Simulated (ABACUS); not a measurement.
## HfTc under changes of volume

One of the cells (17.483 Å³/atom); the others are scaled copies at fixed shape and fractional positions:

```
Hf Tc
1.0
     3.27000    0.00000    0.00000
     0.00000    3.27000    0.00000
     0.00000    0.00000    3.27000
Hf Tc
1 1
Direct
  0.00000 0.00000 0.00000
  0.50000 0.50000 0.50000
```

| Item | Value |
| --- | --- |
| Program | ABACUS 3.10.1 |
| Functional | PBE |
| Potentials or basis | PseudoDojo NC SR 0.4.1 PBE standard |
| Cutoff | 1143 eV |
| Density cutoff | 4572 eV |
| Basis | plane waves |
| k mesh | 8 × 8 × 8 |
| Occupations | fermi-dirac, width 0.05 eV |
| Spin | no spin polarisation |

| volume (Å³/atom) | energy over the lowest point (meV/atom) | pressure (GPa) |
| --- | --- | --- |
| 16.434 | 37.21 | 12.5 |
| 16.784 | 15.35 | 7.8 |
| 17.133 | ? | ? |
| 17.483 | 0.00 | -0.3 |
| 17.833 | 4.59 | -3.8 |
| 18.182 | 16.36 | -7.0 |
| 18.532 | 34.69 | -9.8 |

Question: What does the run at 17.133 Å³/atom give?

Answer: Energy over the lowest point 3.29 meV/atom; pressure 3.5 GPa.

Worked out: A Birch-Murnaghan fit of order 3 (a polynomial in V^(-2/3)) to the other rows has its minimum at 17.45 Å³/atom with B0 = V·E''(V) = 183 GPa and B' = 4.0. It gives 3.30 meV/atom at 17.133 Å³/atom, against the run's 3.29, and -dE/dV = 3.5 GPa, against 3.5.

Energies are extrapolated to zero smearing.

Cost: 7 timed runs behind this (PBE equation of state; inputs of 2 atoms) took 9.1 to 13 s of wall time each (median 11 s), on 4 MPI ranks of AMD EPYC 7R43 (Zen 3). Launch command: `OMP_NUM_THREADS=1 mpirun -np 4 abacus > log`. The hosts were shared, so the times are rough.
